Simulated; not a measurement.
This GeSe structure is the end of a relaxation. It was relaxed at this level from a Materials Project cell.

Method: DFT PBE, scalar-relativistic, plane waves, PAW. Cutoff 420 eV, Γ-centred mesh, Gaussian smearing, no spin polarisation.

```
CELL_PARAMETERS angstrom
0.00000 2.83188 2.83188
2.83188 0.00000 2.83188
2.83188 2.83188 0.00000
ATOMIC_POSITIONS crystal
Ge 0.00000 0.00000 0.00000
Se 0.50000 0.50000 0.50000
```

The zero of energy is the elements' standard structures at the same level; no fitted shifts are applied.

Question: Find its symmetry and describe it.

Answer: Fm-3m (No. 225), the rock salt type. Conventional cell: a = 5.664 Å. Around Ge lie 6 Se at 2.83 Å; around Se lie 6 Ge at 2.83 Å.

Question: What is its formation energy per atom?

Answer: −0.215 eV/atom.

Question: Is it a metal?

Answer: No, the gap on the 12×12×12 mesh is 0.05 eV.

The last run used a 12×12×12 mesh for its 2-atom cell and Gaussian smearing of 0.01 eV. The reference form of Se is held partly by dispersion forces, which this level lacks. Small gaps are read on the mesh alone, and bands can cross between its points. Symmetry constrained the relaxation, so the result can be a saddle point. Another cell of GeSe relaxed alike, in Pnma (a cell as deposited in COD), lies 13 meV/atom lower, so this cell isn't the stable form at this level.

Wall time of the runs, where recorded: PBE single point (2 atoms), 1.8 s; PBE cell relaxation (2 runs, 2 to 8 atoms), 22 s to 2.5 min each. They ran on one thread of Intel Xeon at 2.7 GHz. The times give a sense of scale, and aren't a controlled comparison. The hosts were shared with other jobs. The program was a development build.
